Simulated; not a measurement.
A plane-wave DFT run (scalar-relativistic PAW potentials unless the input names others): input and command.

```yaml
crystal:
  lattice:
    - [0.0, 2.7169171376, 2.7169171376]
    - [2.7169171376, 0.0, 2.7169171376]
    - [2.7169171376, 2.7169171376, 0.0]
  atoms:
    - { symbol: Si, position: [0.75, 0.75, 0.75] }
    - { symbol: Si, position: [0.5, 0.5, 0.5] }
basis:
  ecutwfc: 420
kpoints:
  mp_grid: { grid: [12, 12, 12] }
hamiltonian:
  xc: pbesol
scf:
  occupations: { method: gaussian, width: 0.02 }
  mixing: { algorithm: anderson, beta: 0.001, ndim: 1 }
  max_iter: 50
output:
  forces: true
  eigenvalues: true
  stress: true
```

```bash
dft run input.yaml --threads 4 --pin off --max-ram 8192MiB --backend cpu --events-out ev --progress --plain --runs-dir out
```

Abridged log:
```
Basis set: ecut = 420 eV, 749 PW (Γ), exchange–correlation on 54×54×54 points (8 copies of the dense FFT grid, shifted against one another)
Bands: 8, of which v1, the nominal top of the filled ones, is band 4 counted from 1 (3 counted from 0)
Symmetry: 48 space group operations
k-points: 72 of 1728
SCF iter   1: F=—  HF=-1242.985432 eV  |F-HF|=—  |Δ(HF+E_count)|=         —  Δρ=2.92e-3  dr2=3.84e-3  ethr=1.77e-3  ⟨swp⟩=6.2  Hψ=5228  notcnv=0
SCF iter   2: F=—  HF=-1242.985697 eV  |F-HF|=—  |Δ(HF+E_count)|=   2.65e-4  Δρ=2.81e-3  dr2=3.62e-3  ethr=4.80e-5  ⟨swp⟩=1.2  Hψ=1194  notcnv=0
SCF iter   3: F=—  HF=-1242.985702 eV  |F-HF|=—  |Δ(HF+E_count)|=   5.94e-6  Δρ=2.80e-3  dr2=3.60e-3  ethr=4.53e-5  ⟨swp⟩=1.0  Hψ=576  notcnv=0
SCF iter   4: F=—  HF=-1242.985702 eV  |F-HF|=—  |Δ(HF+E_count)|=   5.41e-7  Δρ=2.80e-3  dr2=3.59e-3  ethr=4.49e-5  ⟨swp⟩=1.0  Hψ=576  notcnv=0
SCF iter   5: F=—  HF=-1242.985701 eV  |F-HF|=—  |Δ(HF+E_count)|=   9.96e-7  Δρ=2.79e-3  dr2=3.58e-3  ethr=4.48e-5  ⟨swp⟩=1.0  Hψ=576  notcnv=0
SCF iter   6: F=—  HF=-1242.985700 eV  |F-HF|=—  |Δ(HF+E_count)|=   7.89e-7  Δρ=2.79e-3  dr2=3.57e-3  ethr=4.47e-5  ⟨swp⟩=1.0  Hψ=576  notcnv=0
SCF iter   7: F=—  HF=-1242.985700 eV  |F-HF|=—  |Δ(HF+E_count)|=   4.46e-7  Δρ=2.79e-3  dr2=3.57e-3  ethr=4.46e-5  ⟨swp⟩=1.0  Hψ=576  notcnv=0
SCF iter   8: F=—  HF=-1242.985699 eV  |F-HF|=—  |Δ(HF+E_count)|=   7.24e-7  Δρ=2.78e-3  dr2=3.56e-3  ethr=4.46e-5  ⟨swp⟩=1.0  Hψ=576  notcnv=0
   ...
SCF iter  28: F=—  HF=-1242.985681 eV  |F-HF|=—  |Δ(HF+E_count)|=   1.04e-6  Δρ=2.74e-3  dr2=3.44e-3  ethr=4.31e-5  ⟨swp⟩=1.0  Hψ=576  notcnv=0
SCF iter  29: F=—  HF=-1242.985680 eV  |F-HF|=—  |Δ(HF+E_count)|=   7.94e-7  Δρ=2.73e-3  dr2=3.44e-3  ethr=4.30e-5  ⟨swp⟩=1.0  Hψ=576  notcnv=0
SCF iter  30: F=—  HF=-1242.985680 eV  |F-HF|=—  |Δ(HF+E_count)|=   5.25e-7  Δρ=2.73e-3  dr2=3.43e-3  ethr=4.29e-5  ⟨swp⟩=1.0  Hψ=576  notcnv=0
SCF iter  31: F=—  HF=-1242.985661 eV  |F-HF|=—  |Δ(HF+E_count)|=   1.82e-5  Δρ=2.73e-3  dr2=3.42e-3  ethr=1.25e-5  ⟨swp⟩=1.0  Hψ=1440  notcnv=0
Mixer restart at iter 31: flushing history
iteration 31: the SCF's residuals had fallen too slowly under its mixing. It goes on by minimising its free energy, and can end on another state than longer mixing would; under `scf.algorithm: density_mixing` no SCF does so, but by `scf.convergence.dm_fallback`
SCF iter  32: F=—  HF=-1242.985006 eV  |F-HF|=—  |Δ(HF+E_count)|=   6.55e-4  Δρ=4.27e-4  dr2=9.72e-5  ethr=1.25e-5  ⟨swp⟩=2.2  Hψ=7194  notcnv=0
SCF iter  33: F=—  HF=-1242.984967 eV  |F-HF|=—  |Δ(HF+E_count)|=   3.92e-5  Δρ=2.08e-5  dr2=9.28e-8  ethr=1.25e-9  ⟨swp⟩=5.2  Hψ=3540  notcnv=0
SCF iter  34: F=-1242.984967 eV  HF=-1242.984967 eV  |F-HF|=7.57e-11  |Δ(HF+E_count)|=   6.36e-8  Δρ=1.09e-6  dr2=3.19e-10  ethr=1.16e-9  ⟨swp⟩=2.5  Hψ=2014  notcnv=0
SCF iter  35: F=-1242.984967 eV  HF=-1242.984967 eV  |F-HF|=7.62e-11  |Δ(HF+E_count)|=  6.37e-12  Δρ=1.09e-6  dr2=3.20e-10  ethr=3.98e-12  ⟨swp⟩=1.1  Hψ=2042  notcnv=0
SCF 1 converged in 35 iterations: F = -1242.984967 eV  dr2 = 3.20e-10
SCF converged after 35 iterations
Free energy (F): -1242.984967 eV
Harris-Foulkes:  -1242.984967 eV  (|F-HF|=7.62e-11)
Internal energy: -1242.984967 eV  (E = F + TS)
E sigma→0 (E₀):  -1242.984967 eV
Fermi energy:    6.395387 eV
--- Forces (eV/Å), atoms counted from 1 ---
  atom   1  Si     0.00000000     0.00000000     0.00000000
  atom   2  Si     0.00000000     0.00000000     0.00000000
--- Stress (GPa, compression-positive) ---
       -0.008983       0.000000       0.000000
        0.000000      -0.008983       0.000000
        0.000000       0.000000      -0.008983
  P = ⅓ Tr σ = -0.0090 GPa (-0.090 kbar)
```

One setting here is unusual or wrong in general: mixing far too weak (scf.mixing: not typed → {"algorithm": "anderson", "beta": 0.001, "ndim": 1}). For this cell it did little harm to the result: the run converged in 35 SCF iterations with an energy at zero smearing within 0.01 meV/atom of the reference's, pressure -0.01 GPa, largest force 0.000 eV/Å, gap on the mesh 0.46 eV. A reference run on usual settings, whose relaxation ended at this geometry, converged, and the end of its own relaxation has pressure -0.01 GPa, largest force 0.000 eV/Å, gap on the mesh 0.46 eV.

Time: 12 s on 4 threads of Intel(R) Xeon(R) Processor @ 2.10GHz (Emerald Rapids) (shared host), peak memory 0.35 GiB.